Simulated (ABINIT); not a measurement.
Crystal: Cd2SeS.

```xyz
4
Lattice="4.2977 0.0000 0.0000 -2.1488 3.7219 0.0000 0.0000 0.0000 7.0079" Properties=species:S:1:pos:R:3 pbc="T T T"
Cd    0.0000    2.4813    0.0676
Cd    0.0000    0.0000    3.4354
Se    0.0000    2.4813    4.3851
S     0.0000    0.0000    0.8576
```

The cell comes from a database or a generator and needn't be the stable form of this composition.

- Program: ABINIT 10.8.3 (patched build)
- Task: single point
- Functional: PBE
- Potentials or basis: JTH PAW PBE v2.0
- Cutoff: 599 eV
- k mesh: 7 × 7 × 4
- Occupations: fermi-dirac, width 0.05 eV
- Spin: no spin polarisation

On this cell: pressure -0.2 GPa; largest force 0.043 eV/Å; band gap on the k mesh 0.67 eV, direct.

The same run follows on a disturbed copy (atoms moved at random, drawn with an rms of 0.05 Å):

```
Cd Se S
1.0
     4.29765    0.00000    0.00000
    -2.14883    3.72188    0.00000
     0.00000    0.00000    7.00787
Cd Se S
2 1 1
Direct
  0.32589 0.66516 0.01239
  0.99756 0.00265 0.49591
  0.34341 0.66338 0.62425
  0.00780 0.99510 0.12121
```

**Question.** What changes?

**Answer.** The energy moves by +7.7 meV/atom; pressure -0.1 GPa; largest force 0.441 eV/Å; band gap on the k mesh 0.68 eV, direct.

Forces on the atoms (eV/Å):
```
Cd   0.298 -0.082 -0.060
Cd   0.322 -0.084 -0.289
Se  -0.320  0.078  0.188
S   -0.301  0.088  0.162
```

Stress tensor (GPa, compression positive):
```
 0.19  0.14 -0.60
 0.14  0.28  0.16
-0.60  0.16 -0.77
```

Time and hardware: of two timed runs behind this (PBE single point; inputs of 4 atoms), the shorter needed 2.2 min of wall time and the longer 7.6 min, on one thread of Arm Neoverse V1. Launch command: `abinit run.abi > log 2>&1`. The hosts were shared with other jobs.
